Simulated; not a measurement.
Write the native input for the program that does the following.

```
Task                : single point
Functional          : PBE
Potentials or basis : built-in PAW
Cutoff              : 420 eV (not typed: the program's choice for these potentials)
k mesh              : 11 × 11 × 11
Occupations         : fermi-dirac, width 0.05 eV
Spin                : no spin polarisation
```

The system is FeO (Wuestite).

```xyz
2
Lattice="1.5188 0.8769 2.5196 -1.5188 0.8769 2.5196 0.0000 -1.7538 2.5196" Properties=species:S:1:pos:R:3 pbc="T T T"
Fe    0.0000    0.0000    0.0000
O     0.0000    0.0000    3.7794
```

The input as run:

input.yaml

```yaml
crystal:
  lattice:
    - [1.5188209023, 0.8768916568, 2.5195772846]
    - [-1.5188209023, 0.8768916568, 2.5195772846]
    - [0.0, -1.7537833136, 2.5195772846]
  atoms:
    - { symbol: Fe, position: [0.0, 0.0, 0.0] }
    - { symbol: O, position: [0.5, 0.5, 0.5] }
hamiltonian:
  xc: pbe
  pseudopotentials: { kind: paw }
kpoints:
  mp_grid: { grid: [11, 11, 11] }
scf:
  occupations: { method: fermi_dirac, width: 0.05 }
output:
  forces: true
  stress: true
  eigenvalues: true
  write_density: true
  write_potential: true
  elf: true
  volumetric_format: npy
```

Potentials or basis: built-in PAW.

Run with:

```sh
$ dft run input.yaml --threads 2 --pin off --max-ram 5632MiB --backend cpu --events-out ev --progress --plain --runs-dir out
```

It gave:

```
Pressure               : -26.2 GPa
Band gap on the k mesh : none (metal or under the smearing width)
```

Caveat: the pressure holds a Pulay correction of +0.7 GPa for the finite cutoff; the run has no spin polarisation; semilocal functionals often make such compounds metallic where correlation or magnetic order opens a gap, which also shifts bond lengths.

It took 1.5 s on 2 threads of Arm Neoverse V2, with other jobs on the host, peak memory 0.33 GiB.
